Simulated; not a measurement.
## Random displacements in LiNbO$_{2}$

Theory: DFT r2SCAN, scalar-relativistic, plane waves, PAW. Cutoff 500 eV, Γ-centred 12×12×4 k-points, Gaussian smearing of 0.05 eV. No spin polarisation. Energies are free energies at this smearing, counted from the undisturbed cell; pressure is positive in compression.

The undisturbed cell (as given, not relaxed at this level, and it needn't be the usual structure):

```
Li Nb O
1.0
     2.92100    0.00000    0.00000
    -1.46050    2.52966    0.00000
     0.00000    0.00000   10.45900
Li Nb O
2 2 4
Direct
  0.00000 0.00000 0.00000
  0.00000 0.00000 0.50000
  0.33333 0.66667 0.75000
  0.66667 0.33333 0.25000
  0.33333 0.66667 0.12850
  0.66667 0.33333 0.62850
  0.33333 0.66667 0.37150
  0.66667 0.33333 0.87150
```

After a displacement of all atoms with no net shift and a strain of the cell, the run gives ΔE = 35.3 meV/atom; stress (xx, yy, zz, yz, xz, xy; compression positive) (4.37, 5.25, 4.21, 1.39, 8.01, -7.24) GPa; gap on the mesh 0.78 eV.

```csv
atom,Fx (eV/Å),Fy,Fz
Li1,-0.037,-0.004,-0.182
Li2,0.018,0.027,0.358
Nb3,1.085,-0.333,-1.406
Nb4,-0.144,-0.091,1.404
O5,-0.417,0.128,-1.006
O6,-1.291,-0.206,-1.081
O7,0.492,-0.050,-0.598
O8,0.294,0.529,2.512
```

(1) Which displacements (Å, in the unstrained cell) and strain were applied?

Answers

(1)
```
atom ux uy uz
 Li1   0.03   0.01  -0.01
 Li2   0.01  -0.02  -0.04
 Nb3  -0.05   0.02   0.02
 Nb4   0.00  -0.01  -0.01
  O5  -0.03  -0.02  -0.01
  O6   0.03   0.03   0.01
  O7   0.00   0.00   0.06
  O8   0.01  -0.02  -0.03
```
Strain (Voigt, engineering shear): (-0.0069, -0.0091, 0.0143, -0.0003, -0.0488, 0.0454).

Cost: 1 run of about 2.3 core-minutes, on Arm Neoverse V2 (shared hosts).